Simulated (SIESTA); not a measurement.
## HgS under changes of volume

One of the cells (21.736 Å³/atom); the others are scaled copies at fixed shape and fractional positions:

```
CELL_PARAMETERS angstrom
0.00000 2.79076 2.79076
2.79076 0.00000 2.79076
2.79076 2.79076 0.00000
ATOMIC_POSITIONS crystal
Hg 0.00000 0.00000 0.00000
S 0.50000 0.50000 0.50000
```

Measurements of this composition are mostly on another form, of space group No. 152.

| Property | Result |
| --- | --- |
| Program | SIESTA 5.4.2 |
| Functional | LDA |
| Potentials or basis | PseudoDojo 0.4 standard (LDA files) |
| Basis | DZP (energy shift 0.003 Ry; two zetas on semicore shells) |
| Grid cutoff | 800 Ry |
| Energy shift | 0.003 Ry |
| k mesh | 8 × 8 × 8 |
| Occupations | fermi-dirac, width 0.05 eV |
| Spin | no spin polarisation |

| volume (Å³/atom) | energy over the lowest point (meV/atom) | pressure (GPa) |
| --- | --- | --- |
| 20.431 | 0.00 | -2.8 |
| 20.866 | 9.83 | -4.4 |
| 21.301 | 23.84 | -5.9 |
| 21.736 | 41.49 | -7.1 |
| 22.170 | 62.40 | -8.3 |
| 22.605 | 86.37 | -9.3 |
| 23.040 | ? | ? |

Q: What does the run at 23.040 Å³/atom give?

A: Energy over the lowest point 112.79 meV/atom; pressure -10.2 GPa.

Worked out: A Birch-Murnaghan fit of order 3 (a polynomial in V^(-2/3)) to the other rows has no minimum within the range. It gives 112.98 meV/atom at 23.040 Å³/atom, against the run's 112.79, and -dE/dV = -10.3 GPa, against -10.2.

Energies are extrapolated to zero smearing.

Caveats: short orbitals over semicore shells can move pressures by several GPa; the basis of atomic orbitals isn't converged, which shifts pressures, moduli and gaps.

Timing: 7 timed runs behind this (LDA single point; inputs of 2 atoms) took 16 to 18 s of wall time each (median 17 s), on one thread of Intel Xeon 6975P-C (Granite Rapids). Launch command of the longest: `siesta HgS.fdf > HgS.out 2>&1`. The hosts were shared, so the times are rough.
